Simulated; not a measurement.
input.yaml

```yaml
crystal:
  lattice:
    - [2.836878, -4.447636, 0.0]
    - [2.836878, 4.447636, 0.0]
    - [-0.635792, 0.0, 10.025211]
  atoms:
    - { symbol: Li, position: [0.629002, 0.370998, 0.75] }
    - { symbol: Li, position: [0.743391, 0.256609, 0.25] }
    - { symbol: Li, position: [0.256609, 0.743391, 0.75] }
    - { symbol: Li, position: [0.370998, 0.629002, 0.25] }
    - { symbol: Nb, position: [0.823792, 0.677039, 0.48763] }
    - { symbol: Nb, position: [0.322961, 0.176208, 0.01237] }
    - { symbol: Nb, position: [0.176208, 0.322961, 0.51237] }
    - { symbol: Nb, position: [0.677039, 0.823792, 0.98763] }
    - { symbol: O, position: [0.159986, 0.003034, 0.600467] }
    - { symbol: O, position: [0.996966, 0.840014, 0.899533] }
    - { symbol: O, position: [0.607785, 0.517768, 0.117255] }
    - { symbol: O, position: [0.482232, 0.392215, 0.382745] }
    - { symbol: O, position: [0.053527, 0.554261, 0.375917] }
    - { symbol: O, position: [0.946473, 0.445739, 0.624083] }
    - { symbol: O, position: [0.554261, 0.053527, 0.875917] }
    - { symbol: O, position: [0.445739, 0.946473, 0.124083] }
    - { symbol: O, position: [0.003034, 0.159986, 0.100467] }
    - { symbol: O, position: [0.840014, 0.996966, 0.399533] }
    - { symbol: O, position: [0.517768, 0.607785, 0.617255] }
    - { symbol: O, position: [0.392215, 0.482232, 0.882745] }
basis:
  ecutwfc: 500
kpoints:
  mp_grid: { grid: [4, 4, 2] }
hamiltonian:
  xc: r2scan
scf:
  occupations: { method: gaussian, width: 0.1 }
output:
  forces: true
  stress: true
  eigenvalues: true
relax:
  adjacent_minimum: "off"
  f_tol: 0.05
  max_steps: 80
  cell: { stress_tol: 0.5 }
```

Launched with
```bash
dft run input.yaml --threads 4 --pin off --max-ram 10240MiB --backend cpu --events-out ev --progress --plain --runs-dir out
```

All numbers below come from an electronic-structure code, DFT r2SCAN, scalar-relativistic, plane waves, PAW.

Abridged output:

```
Pseudopotentials: kind: paw
Pseudopotential: Li, paw, valence charge 3, recommended cutoff 500 eV (meta_gga)
Pseudopotential: Nb, paw, valence charge 13, recommended cutoff 500 eV (meta_gga)
Pseudopotential: O, paw, valence charge 6, recommended cutoff 500 eV (meta_gga)
Functional definition: r2SCAN
Crystal: 20 atoms, lattice volume = 252.984 Å³
Basis set: ecut = 500 eV, 6445 PW (Γ), exchange–correlation on 160×160×300 points (64 copies of the dense FFT grid, shifted against one another)
Bands: 88, of which v1, the nominal top of the filled ones, is band 68 counted from 1 (67 counted from 0)
Symmetry: 4 space group operations
Space group: C2/c (ITA 15), of the structure as read, at distance tolerance 6.3e-5 Å
k-points: 14 of 32
Initial density: superposition of atomic densities (neutral atoms: chi_scale 0, normalization atom), corrected by the library's trained network
Initial wavefunctions: pseudopotential atomic-orbital guess
Functional: x = r2scan, c = r2scan; τ floored in thin density (d = 2e-4 eV/Å³)
SCF iter   1: F=—  HF=-25921.296494 eV  |F-HF|=—  |Δ(HF+E_count)|=         —  Δρ=1.61e-2  dr2=9.88e-1  dr2_τ=1.07e0  ethr=1.77e-3  ⟨swp⟩=5.9  Hψ=4619  notcnv=0  defer=11
SCF iter   2: F=—  HF=-25921.370907 eV  |F-HF|=—  |Δ(HF+E_count)|=   7.44e-2  Δρ=8.33e-3  dr2=6.76e-2  dr2_τ=6.31e-2  ethr=7.26e-4  ⟨swp⟩=2.9  Hψ=2182  notcnv=0  defer=168
SCF iter   3: F=—  HF=-25921.366214 eV  |F-HF|=—  |Δ(HF+E_count)|=   4.69e-3  Δρ=3.24e-3  dr2=1.41e-2  dr2_τ=1.38e-3  ethr=4.97e-5  ⟨swp⟩=2.0  Hψ=1736  notcnv=0  defer=168
SCF iter   4: F=—  HF=-25921.366302 eV  |F-HF|=—  |Δ(HF+E_count)|=   8.84e-5  Δρ=9.70e-4  dr2=1.12e-3  dr2_τ=1.62e-4  ethr=1.03e-5  ⟨swp⟩=2.1  Hψ=1406  notcnv=0  defer=168
SCF iter   5: F=—  HF=-25921.366596 eV  |F-HF|=—  |Δ(HF+E_count)|=   2.93e-4  Δρ=3.81e-4  dr2=3.22e-4  dr2_τ=5.03e-5  ethr=8.25e-7  ⟨swp⟩=2.0  Hψ=1680  notcnv=0  defer=168
SCF iter   6: F=—  HF=-25921.366567 eV  |F-HF|=—  |Δ(HF+E_count)|=   2.89e-5  Δρ=6.87e-5  dr2=1.50e-5  dr2_τ=1.18e-6  ethr=2.37e-7  ⟨swp⟩=2.0  Hψ=1528  notcnv=0  defer=168
SCF iter   7: F=—  HF=-25921.366484 eV  |F-HF|=—  |Δ(HF+E_count)|=   8.30e-5  Δρ=3.01e-5  dr2=2.90e-6  dr2_τ=2.70e-7  ethr=1.11e-8  ⟨swp⟩=2.0  Hψ=1732  notcnv=0  defer=168
SCF iter   8: F=—  HF=-25921.366484 eV  |F-HF|=—  |Δ(HF+E_count)|=   2.21e-7  Δρ=5.91e-6  dr2=1.28e-7  dr2_τ=2.94e-9  ethr=2.13e-9  ⟨swp⟩=2.0  Hψ=1513  notcnv=0  defer=168
SCF iter   9: F=-25921.366484 eV  HF=-25921.366484 eV  |F-HF|=1.99e-8  |Δ(HF+E_count)|=   5.59e-8  Δρ=3.58e-6  dr2=2.95e-8  dr2_τ=3.37e-9  ethr=7.35e-11  ⟨swp⟩=10.0  Hψ=5125  notcnv=0
SCF 1 converged in 9 iterations: F = -25921.366484 eV  dr2 = 2.95e-8
relax step   1: F+E_penalty+E_count = -25921.36648404 eV  Δ(F+E_penalty+E_count) = +0.000e0 eV  max|allowed force component| = 7.533e-1 eV/Å  Δτ_max = 0.0000 Å  P = -8.125 GPa  Ω = 252.984 Å³  (9 SCF iters, dr2 threshold 1.00e-7 eV, accepted)
Crystal: 20 atoms, lattice volume = 242.538 Å³
Basis set: ecut = 500 eV, 6181 PW (Γ), exchange–correlation on 160×160×300 points (64 copies of the dense FFT grid, shifted against one another)
Initial density: handed on by an earlier stage of this run
Initial wavefunctions: those handed on with the density
SCF iter   1: F=—  HF=-25921.494218 eV  |F-HF|=—  |Δ(HF+E_count)|=         —  Δρ=7.06e-3  dr2=9.62e-2  dr2_τ=3.90e-1  ethr=7.08e-5  ⟨swp⟩=2.1  Hψ=6002  notcnv=0
SCF iter   2: F=—  HF=-25921.684182 eV  |F-HF|=—  |Δ(HF+E_count)|=   1.90e-1  Δρ=2.55e-3  dr2=1.47e-2  dr2_τ=2.41e-3  ethr=7.07e-5  ⟨swp⟩=2.1  Hψ=2344  notcnv=0
SCF iter   3: F=—  HF=-25921.683963 eV  |F-HF|=—  |Δ(HF+E_count)|=   2.19e-4  Δρ=1.03e-3  dr2=2.90e-3  dr2_τ=3.13e-4  ethr=1.08e-5  ⟨swp⟩=2.9  Hψ=2044  notcnv=0
SCF iter   4: F=—  HF=-25921.683993 eV  |F-HF|=—  |Δ(HF+E_count)|=   2.95e-5  Δρ=3.81e-4  dr2=3.73e-4  dr2_τ=3.89e-5  ethr=2.14e-6  ⟨swp⟩=2.0  Hψ=1714  notcnv=0
SCF iter   5: F=—  HF=-25921.683971 eV  |F-HF|=—  |Δ(HF+E_count)|=   2.14e-5  Δρ=2.09e-4  dr2=1.17e-4  dr2_τ=1.28e-5  ethr=2.74e-7  ⟨swp⟩=2.0  Hψ=1735  notcnv=0
SCF iter   6: F=—  HF=-25921.683968 eV  |F-HF|=—  |Δ(HF+E_count)|=   3.21e-6  Δρ=8.55e-5  dr2=1.86e-5  dr2_τ=2.39e-6  ethr=8.61e-8  ⟨swp⟩=2.0  Hψ=1761  notcnv=0
SCF iter   7: F=—  HF=-25921.683969 eV  |F-HF|=—  |Δ(HF+E_count)|=   1.42e-6  Δρ=2.84e-5  dr2=2.47e-6  dr2_τ=2.24e-7  ethr=1.37e-8  ⟨swp⟩=2.0  Hψ=1849  notcnv=0
SCF iter   8: F=-25921.683970 eV  HF=-25921.683970 eV  |F-HF|=4.02e-8  |Δ(HF+E_count)|=   2.93e-7  Δρ=7.22e-6  dr2=1.40e-7  dr2_τ=9.59e-9  ethr=1.47e-9  ⟨swp⟩=7.9  Hψ=4247  notcnv=0
SCF 2 converged in 8 iterations: F = -25921.683970 eV  dr2 = 1.40e-7
relax step   2: F+E_penalty+E_count = -25921.68396965 eV  Δ(F+E_penalty+E_count) = -3.175e-1 eV  max|allowed force component| = 2.142e-1 eV/Å  Δτ_max = 0.0149 Å  P = +0.160 GPa  Ω = 242.538 Å³  energy of the carried Pulay correction = +4.827e-3 eV  (8 SCF iters, dr2 threshold 2.00e-6 eV, accepted)
Crystal: 20 atoms, lattice volume = 240.785 Å³
Basis set: ecut = 500 eV, 6129 PW (Γ), exchange–correlation on 160×160×300 points (64 copies of the dense FFT grid, shifted against one another)
SCF iter   1: F=—  HF=-25921.703820 eV  |F-HF|=—  |Δ(HF+E_count)|=         —  Δρ=1.34e-3  dr2=5.70e-3  dr2_τ=8.55e-2  ethr=4.42e-6  ⟨swp⟩=2.0  Hψ=4853  notcnv=0
SCF iter   2: F=—  HF=-25921.700464 eV  |F-HF|=—  |Δ(HF+E_count)|=   3.36e-3  Δρ=7.90e-4  dr2=1.56e-3  dr2_τ=2.06e-4  ethr=4.19e-6  ⟨swp⟩=2.0  Hψ=2380  notcnv=0
SCF iter   3: F=—  HF=-25921.700160 eV  |F-HF|=—  |Δ(HF+E_count)|=   3.04e-4  Δρ=3.29e-4  dr2=3.84e-4  dr2_τ=5.76e-5  ethr=1.14e-6  ⟨swp⟩=2.0  Hψ=1734  notcnv=0
SCF iter   4: F=—  HF=-25921.700117 eV  |F-HF|=—  |Δ(HF+E_count)|=   4.37e-5  Δρ=1.01e-4  dr2=2.68e-5  dr2_τ=1.97e-6  ethr=2.83e-7  ⟨swp⟩=2.0  Hψ=1697  notcnv=0
SCF iter   5: F=—  HF=-25921.700123 eV  |F-HF|=—  |Δ(HF+E_count)|=   6.47e-6  Δρ=4.08e-5  dr2=8.65e-6  dr2_τ=6.52e-7  ethr=1.97e-8  ⟨swp⟩=2.0  Hψ=1736  notcnv=0
SCF iter   6: F=-25921.700122 eV  HF=-25921.700122 eV  |F-HF|=3.96e-7  |Δ(HF+E_count)|=   8.45e-7  Δρ=1.95e-5  dr2=9.41e-7  dr2_τ=9.99e-8  ethr=1.47e-9  ⟨swp⟩=7.2  Hψ=4944  notcnv=0
SCF 3 converged in 6 iterations: F = -25921.700122 eV  dr2 = 9.41e-7
relax step   3: F+E_penalty+E_count = -25921.70012196 eV  Δ(F+E_penalty+E_count) = -1.615e-2 eV  max|allowed force component| = 4.695e-2 eV/Å  Δτ_max = 0.0161 Å  P = +0.009 GPa  Ω = 240.785 Å³  energy of the carried Pulay correction = +5.657e-3 eV  (6 SCF iters, dr2 threshold 2.00e-6 eV, accepted)
Basis set: ecut = 500 eV, 6129 PW (Γ), exchange–correlation on 160×160×288 points (64 copies of the dense FFT grid, shifted against one another)
Initial wavefunctions: pseudopotential atomic-orbital guess (no wavefunctions were taken with the density)
SCF iter   1: F=—  HF=-25921.693330 eV  |F-HF|=—  |Δ(HF+E_count)|=         —  Δρ=1.64e-4  dr2=7.14e-6  dr2_τ=3.70e-5  ethr=1.18e-7  ⟨swp⟩=3.3  Hψ=8151  notcnv=0
SCF iter   2: F=—  HF=-25921.693613 eV  |F-HF|=—  |Δ(HF+E_count)|=   2.83e-4  Δρ=8.53e-5  dr2=2.10e-6  dr2_τ=2.16e-6  ethr=5.25e-9  ⟨swp⟩=2.1  Hψ=1737  notcnv=0
SCF iter   3: F=—  HF=-25921.693617 eV  |F-HF|=—  |Δ(HF+E_count)|=   3.36e-6  Δρ=2.54e-5  dr2=9.81e-7  dr2_τ=2.94e-7  ethr=1.55e-9  ⟨swp⟩=2.0  Hψ=1899  notcnv=0
SCF iter   4: F=—  HF=-25921.693617 eV  |F-HF|=—  |Δ(HF+E_count)|=   6.19e-8  Δρ=2.62e-6  dr2=2.35e-8  dr2_τ=1.41e-9  ethr=7.21e-10  ⟨swp⟩=2.0  Hψ=1680  notcnv=0
SCF iter   5: F=-25921.693617 eV  HF=-25921.693617 eV  |F-HF|=1.23e-9  |Δ(HF+E_count)|=   7.74e-9  Δρ=1.35e-6  dr2=5.08e-9  dr2_τ=4.46e-10  ethr=1.47e-11  ⟨swp⟩=5.9  Hψ=4026  notcnv=0
SCF 4 converged in 5 iterations: F = -25921.693617 eV  dr2 = 5.08e-9
SCF converged after 5 iterations
Free energy (F): -25921.693617 eV
Harris-Foulkes:  -25921.693617 eV  (|F-HF|=1.23e-9)
Internal energy: -25921.693617 eV  (E = F + TS)
E sigma→0 (E₀):  -25921.693617 eV
Fermi energy:    7.274108 eV
--- Per-component energies (eV) ---
  E_band       = -1405.201356
  E_kinetic    = 3782.806100
  E_local      = -10630.899292  (includes V_loc(G=0)·N_el)
  E_nonlocal   = 889.330684
  E_hartree    = 3810.777538
  E_xc         = -1608.220366
  E_vxc        = -2285.892641  (∫ρ·V_xc dr)
  E_paw        = -14359.717486  (= ΣΔE_a)
  E_vpaw       = -928.783144  (= ΣTr[D̂ρ^β])
  E_aug_tail   = 0.012139  (compensation charges beyond the density's cutoff)
  E_vtau       = 146.671109  (kinetic-family band-sum trace: ∫τ·v_τ [+ j·A + Jᵃ·Aᵃ] dr)
  E_ewald      = -7804.629920
  E_core_change = -1.153014  (= ΣΔE_core)
  E_smearing   =  0.000000  (= −TS)
--- Forces (eV/Å), atoms counted from 1 ---
  atom   1  Li     0.00000000    -0.02969410     0.00000000
  atom   2  Li     0.00000000    -0.03339538     0.00000000
  atom   3  Li     0.00000000     0.03339538     0.00000000
  atom   4  Li     0.00000000     0.02969410     0.00000000
  atom   5  Nb    -0.04706104     0.04263966     0.02208526
  atom   6  Nb     0.04706104     0.04263966    -0.02208526
  atom   7  Nb     0.04706104    -0.04263966    -0.02208526
  atom   8  Nb    -0.04706104    -0.04263966     0.02208526
  atom   9  O     -0.02816181    -0.03940637     0.00289517
  atom  10  O      0.02816181    -0.03940637    -0.00289517
  atom  11  O     -0.01142687    -0.01729487     0.01507816
  atom  12  O      0.01142687    -0.01729487    -0.01507816
  atom  13  O      0.01411216    -0.02870452    -0.03114869
  atom  14  O     -0.01411216     0.02870452     0.03114869
  atom  15  O      0.01411216     0.02870452    -0.03114869
  atom  16  O     -0.01411216    -0.02870452     0.03114869
  atom  17  O     -0.02816181     0.03940637     0.00289517
  atom  18  O      0.02816181     0.03940637    -0.00289517
  atom  19  O     -0.01142687     0.01729487     0.01507816
  atom  20  O      0.01142687     0.01729487    -0.01507816
--- Stress (GPa, compression-positive) ---
       -0.005578       0.000000       0.053218
        0.000000       0.245683       0.000000
        0.053213       0.000000      -0.150148
  P = ⅓ Tr σ = 0.0300 GPa (0.300 kbar)
--- Band table (eV; the first three rows and the last of 14) ---
  k-point 0: bands = ["-50.7683", "-50.7683", "-50.6826", "-50.6826", "-38.6366", "-38.6365", "-38.4452", "-38.4452", "-26.5686", "-26.5683", "-26.4610", "-26.4609", "-26.2703", "-26.2683", "-26.0416", "-26.0415", "-26.0091", "-26.0085", "-25.9092", "-25.9091", "-12.7809", "-12.6490", "-12.0573", "-11.9618", "-11.8914", "-11.8733", "-11.5181", "-11.4051", "-11.3820", "-11.3290", "-11.3170", "-11.2338", "0.8010", "1.0503", "1.1234", "1.4604", "1.5005", "1.5067", "1.5569", "1.6650", "1.6997", "1.7772", "1.8170", "1.8535", "2.1963", "2.2513", "2.4228", "2.4445", "2.7437", "2.9297", "3.1180", "3.3524", "3.4185", "3.5434", "3.6239", "3.9917", "4.1470", "4.1748", "4.2890", "4.5576", "4.6956", "4.7 ...
  k-point 1: bands = ["-50.7683", "-50.7683", "-50.6826", "-50.6826", "-38.6366", "-38.6366", "-38.4452", "-38.4452", "-26.5684", "-26.5684", "-26.4610", "-26.4610", "-26.2693", "-26.2693", "-26.0415", "-26.0415", "-26.0088", "-26.0088", "-25.9091", "-25.9091", "-12.7193", "-12.7193", "-12.0036", "-12.0036", "-11.8940", "-11.8940", "-11.4496", "-11.4496", "-11.3365", "-11.3365", "-11.2965", "-11.2965", "1.0786", "1.0786", "1.1013", "1.1013", "1.4881", "1.4881", "1.6715", "1.6715", "1.6885", "1.6885", "1.7693", "1.7693", "2.3420", "2.3420", "2.3658", "2.3658", "2.9096", "2.9096", "3.1594", "3.1594", "3.5340", "3.5340", "3.9263", "3.9263", "4.0573", "4.0573", "4.4754", "4.4754", "4.7130", "4.7 ...
  k-point 2: bands = ["-50.7576", "-50.7569", "-50.6941", "-50.6934", "-38.6365", "-38.6365", "-38.4453", "-38.4453", "-26.5580", "-26.5002", "-26.4907", "-26.4256", "-26.2390", "-26.2352", "-26.0956", "-26.0555", "-26.0288", "-26.0032", "-25.9606", "-25.9352", "-12.6294", "-12.5131", "-12.0900", "-12.0097", "-11.9492", "-11.8838", "-11.5812", "-11.5224", "-11.4475", "-11.3796", "-11.2342", "-11.1435", "0.8707", "0.9085", "1.0244", "1.1496", "1.2520", "1.3310", "1.4650", "1.6005", "1.6687", "1.8118", "1.8462", "2.0490", "2.3356", "2.4646", "2.6110", "2.7048", "2.8144", "2.8862", "3.1579", "3.3796", "3.6181", "3.9254", "3.9636", "4.0948", "4.1323", "4.1939", "4.2200", "4.3834", "4.5626", "4.6 ...
  k-point 13: bands = ["-50.7420", "-50.7420", "-50.7091", "-50.7091", "-38.6365", "-38.6365", "-38.4453", "-38.4453", "-26.5853", "-26.5853", "-26.4168", "-26.4168", "-26.1740", "-26.1740", "-26.1432", "-26.1432", "-26.0631", "-26.0631", "-25.8817", "-25.8817", "-12.2904", "-12.2904", "-12.1869", "-12.1869", "-12.0375", "-12.0375", "-11.5767", "-11.5767", "-11.4332", "-11.4332", "-11.1606", "-11.1606", "0.8417", "0.8417", "1.1027", "1.1027", "1.2069", "1.2069", "1.2655", "1.2655", "1.8381", "1.8381", "1.9318", "1.9318", "2.6534", "2.6534", "2.8482", "2.8482", "3.1360", "3.1360", "3.2887", "3.2887", "3.5006", "3.5006", "3.9237", "3.9237", "4.0597", "4.0597", "4.2802", "4.2802", "4.5343", "4. ...
--- Relaxed structure (3 steps of the walk, 3 accepted, 1 SCFs on fresh bases) ---
  F+E_penalty+E_count = -25921.69361667 eV   max|allowed force component| = 4.706e-2 eV/Å   (the final SCF, on the basis selected at the relaxed cell)
  cell:  # Å, volume = 240.7853 Å³
    - [2.79496913, -4.38330318, 0.00125734]
    - [2.79496913, 4.38330318, 0.00125734]
    - [-0.62195621, 0.0, 9.82673197]
  atoms:
    - { symbol: Li, position: [0.62968282, 0.37031717, 0.75000000] }
    - { symbol: Li, position: [0.74419720, 0.25580279, 0.25000000] }
    - { symbol: Li, position: [0.25580279, 0.74419720, 0.75000000] }
    - { symbol: Li, position: [0.37031717, 0.62968282, 0.25000000] }
    - { symbol: Nb, position: [0.82365210, 0.67694276, 0.48771600] }
    - { symbol: Nb, position: [0.32305723, 0.17634789, 0.01228399] }
    - { symbol: Nb, position: [0.17634789, 0.32305723, 0.51228399] }
    - { symbol: Nb, position: [0.67694276, 0.82365210, 0.98771600] }
    - { symbol: O, position: [0.15824725, 0.00126032, 0.60044924] }
    - { symbol: O, position: [0.99873967, 0.84175274, 0.89955075] }
    - { symbol: O, position: [0.60674242, 0.51662857, 0.11703075] }
    - { symbol: O, position: [0.48337142, 0.39325757, 0.38296924] }
    - { symbol: O, position: [0.05479267, 0.55501693, 0.37573296] }
    - { symbol: O, position: [0.94520732, 0.44498306, 0.62426703] }
    - { symbol: O, position: [0.55501693, 0.05479267, 0.87573296] }
    - { symbol: O, position: [0.44498306, 0.94520732, 0.12426703] }
    - { symbol: O, position: [0.00126032, 0.15824725, 0.10044924] }
    - { symbol: O, position: [0.84175274, 0.99873967, 0.39955075] }
    - { symbol: O, position: [0.51662857, 0.60674242, 0.61703075] }
    - { symbol: O, position: [0.39325757, 0.48337142, 0.88296924] }
```

The relaxation met its thresholds.

It took 90 s on 4 threads of Intel(R) Xeon(R) Processor @ 2.50GHz (Skylake/Cascade Lake), on a shared host, peak memory 1.5 GiB.

The k mesh is coarse.